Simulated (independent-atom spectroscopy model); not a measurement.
# Neutron scattering length density of NaCaAlPHO₅F₂

Material: NaCaAlPHO₅F₂, density 2.961 g/cm³ (from a DFT-relaxed cell). Calculated from tabulated bound coherent scattering lengths (real part) and cross sections, with absorption scaled as 1/v; nuclear scattering only.

Wavelength 4.75 Å, hydrogen as deuterium at the same cell volume (the density given is that of the natural compound).

| Item | Value |
| --- | --- |
| Scattering length density | 4.75 × 10⁻⁶ Å⁻² |
| Critical q | 0.0154 Å⁻¹ |
| Absorption coefficient | 0.0272 cm⁻¹ |
| Incoherent coefficient | 0.0277 cm⁻¹ |
| N × coherent cross section (no crystal structure) | 0.327 cm⁻¹ |
| 1/e length, absorption and incoherent | 182 mm |
| X-ray scattering length density at Cu Kα (rₑNΣf₁, Henke) | 25.0 × 10⁻⁶ Å⁻² |
